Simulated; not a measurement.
The system is FeSb.

```xyz
4
Lattice="4.0600 0.0000 0.0000 -2.0300 3.5161 0.0000 0.0000 0.0000 5.1300" Properties=species:S:1:pos:R:3 pbc="T T T"
Sb    2.0300    1.1720    3.8475
Sb    0.0000    2.3440    1.2825
Fe    0.0000    0.0000    2.5650
Fe    0.0000    0.0000    0.0000
```

Base run:

```yaml
Program: an electronic-structure code
Functional: PBE
Potentials_or_basis: built-in PAW
Cutoff: "420 eV (not typed: the program's choice for these potentials)"
k_mesh: 6 × 6 × 5
Occupations: fermi-dirac, width 0.05 eV
Spin: collinear spin, ferromagnetic start
Starting_moments: "[0.0, 0.0, 2.25, 2.25] μB"
Fixed_moment: 4.5 μB
```

Its results: pressure 1.8 GPa; site moments Sb -0.03; Fe +2.26 μB.

Problem. The run is repeated on the same cell with these changes: fixed moment from 4.5 μB to 3 μB; moments at the start from [0.0, 0.0, 2.25, 2.25] to [0.0, 0.0, 1.5, 1.5]. What comes out?

Solution. Pressure -3.8 GPa; site moments Sb -0.07; Fe +1.62 μB.

Caveats: the total moment is fixed, so each spin has its own Fermi level; only a ferromagnetic start was run, and an antiferromagnetic order may lie lower in energy; the thresholds are loose for stress.

Of two timed runs behind this (PBE single point; inputs of 4 atoms), the shorter took 5.1 s of wall time and the longer 5.2 s, on 2 threads of Arm Neoverse V1. The hosts were shared, so the times are rough. The program was a development build.
